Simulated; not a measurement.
# K$_{2}$Hg$_{3}$Ge$_{2}$S$_{8}$: reading a single point

```
CELL_PARAMETERS angstrom
4.82179 4.20165 0.00000
4.82179 -4.20165 0.00000
0.78522 0.00000 -9.68113
ATOMIC_POSITIONS crystal
Hg 0.63938 0.36062 0.50000
Hg 0.15704 0.84296 0.50000
Hg 0.47977 0.52023 0.00000
Ge 0.10308 0.42846 0.27003
Ge 0.57154 0.89692 0.72997
S 0.22600 0.27060 0.45980
S 0.72940 0.77400 0.54020
S 0.24800 0.27660 0.07770
S 0.72340 0.75200 0.92230
S 0.76060 0.39640 0.25910
S 0.60360 0.23940 0.74090
S 0.16220 0.76460 0.25550
S 0.23540 0.83780 0.74450
K 0.63260 0.93600 0.22860
K 0.06400 0.36740 0.77140
```

Single point with r2SCAN, no spin polarisation. Cutoff 500 eV, PAW datasets, 4×4×3 Γ-centred k mesh, gaussian filling (width 0.0717 eV).

- Formation energy: -0.66 eV an atom against the elements' usual phases (free molecules for gases, crystals otherwise, with no correction for O₂ or N₂), so it is bound against them; other compounds may still compete. Relaxing would lower it.
- Electronic structure: The gap on the k mesh is 1.82 eV; the mesh may miss the band edges, so the true gap of this level can be smaller.
- Charges: Bader charges in e: K +0.85, Hg +0.56 to +0.59, Ge +1.44, S -0.88 to -0.72. In the mean Ge gives up most and S takes most.
- Band edges: Within 0.7 eV of the edges, the states project mainly on S p (88 %) below the gap and on S p (37 %) and Hg s (33 %) above it.
- Forces: The largest is on Ge4 (and as large on other atoms): 0.15 eV/Å, components (0.00, 0.03, -0.15). It makes 20° with the line to a nearest neighbour, S6 at 2.18 Å, pointing towards it.

Origin: a database entry at a rescaled volume. Caveats: an odd or shifted mesh can miss the band edges, so this level's true gap may be smaller; no spin-orbit coupling, which can shift this gap by tenths of an eV.

Time and hardware: the run behind this (15 atoms in its input) took 7.1 min of wall time on one thread (processor not recorded). The program was a development build.
